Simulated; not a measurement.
Runs of the program on NbRh. The structure is tetragonal, space group P4/mmm (No. 123). The conventional cell has a = 2.842 Å, b = 2.842 Å, c = 3.809 Å, α = 90.00°, β = 90.00°, γ = 90.00°. Rh (site symmetry 4/mmm) is surrounded by 8 Nb at 2.77 Å and 4 Rh at 2.84 Å. Nb (site symmetry 4/mmm) is surrounded by 8 Rh at 2.77 Å and 4 Nb at 2.84 Å.

```csv
task,level,spin,cell,k mesh,points for each segment of the path,gap on the mesh (eV),pressure (GPa)
band structure,revPBE,off,as given,9 × 9 × 7,14,none,9.9
relaxation of cell and atoms,RPBE,off,relaxed,9 × 9 × 7,-,none,0.0
band structure,LDA,off,as given,9 × 9 × 7,14,none,-6.0
band structure,RPBE,off,as given,9 × 9 × 7,14,none,11.0
band structure,PBEsol,"SOC, no magnetisation",as given,7 × 7 × 5,14,none,(a)
```

Alike in all rows: potentials or basis built-in PAW; cutoff (eV) 420; smearing fermi-dirac 0.05 eV.

Problem. Fill in the values left out.

Solution. (a) -0.4.

Caveats: the PAW data sets come from PBE, with cores solved anew for the run's functional, which leaves a small shift of forces and pressure; the plane-wave basis is chosen anew once the cell has moved, so the energies of steps on either side of that aren't comparable (some runs).

A k mesh can miss the band edges, and rows without SOC leave out spin-orbit coupling on Nb, Rh.

A gap of «none» marks a metal or a gap under the smearing width.

Runs at the PBE level aren't shown here.

Wall-clock times with 2 atoms in the input: RPBE band structure, 2.3 s; revPBE band structure, 2.4 s; LDA band structure, 2.5 s; RPBE cell relaxation, 6.5 s; PBEsol band structure with spin-orbit coupling, 18 s. They ran on 2 threads of Arm Neoverse V1 or Arm Neoverse V2. This isn't a like-for-like benchmark. The hosts were shared, and the program was a development build.
